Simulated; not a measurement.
Crystal: CuO.

```
Cu O
1.0
     4.16094    0.00000    0.00000
     0.00000    4.16094    0.00000
     0.00000    0.00000    3.88764
Cu O
3 3
Direct
  0.50000 0.00000 0.50000
  0.00000 0.50000 0.50000
  0.00000 0.00000 0.00000
  0.00000 0.00000 0.50000
  0.50000 0.00000 0.00000
  0.00000 0.50000 0.00000
```

Measurements of this composition are mostly on another form, of space group No. 15.

```yaml
Program: an electronic-structure code
Task: single point
Functional: PBE
Potentials_or_basis: all-electron LAPW, scalar-relativistic
Cutoff: 443 eV (chosen from the basis error)
Basis_error_allowed: 0.001 eV/atom
k_mesh: 7 × 7 × 7
Occupations: fermi-dirac, width 0.05 eV
Spin: no spin polarisation
```

On this cell: pressure 1.7 GPa; largest force under 0.003 eV/Å; band gap on the k mesh none (metal or under the smearing width).

The same run follows on a disturbed copy (atoms moved at random, drawn with an rms of 0.05 Å):

```xyz
6
Lattice="4.1609 0.0000 0.0000 0.0000 4.1609 0.0000 0.0000 0.0000 3.8876" Properties=species:S:1:pos:R:3 pbc="T T T"
Cu    2.0997    0.0227    1.9013
Cu   -0.0053    2.0784    1.9192
Cu    0.0451   -0.0184    0.0003
O     0.0144   -0.0215    1.9526
O     2.0991   -0.0266   -0.0028
O     0.0001    2.0630    0.0355
```

**Question.** What does the disturbed cell give?

**Answer.** The energy (extrapolated to zero smearing) moves by +6.5 meV/atom; pressure 2.1 GPa; largest force 0.777 eV/Å; band gap on the k mesh none (metal or under the smearing width).

Forces on the atoms (eV/Å):
```
Cu   0.015 -0.029  0.545
Cu  -0.011 -0.141  0.763
Cu  -0.186  0.011  0.007
O    0.032  0.106 -0.121
O    0.099  0.058 -0.445
O    0.051 -0.004 -0.750
```

Stress tensor (GPa, compression positive):
```
2.19 0.01 0.00
0.01 2.18 0.09
0.00 0.09 1.92
```

Caveats: an odd number of electrons without spin polarisation forces a metal; a magnetic or distorted state may lie lower; the run has no spin polarisation; semilocal functionals often make such compounds metallic where correlation or magnetic order opens a gap, which also shifts bond lengths.

Run times: of two timed runs behind this (PBE single point; inputs of 6 atoms), the shorter took 73 s of wall time and the longer 7 min, on 4 threads of AMD EPYC (Zen 3). Launch command: `dft run input.yaml --threads 4 --pin off --max-ram 12288MiB --backend cpu --events-out ev --progress --plain --runs-dir out`. The hosts were shared, and the program was a development build.
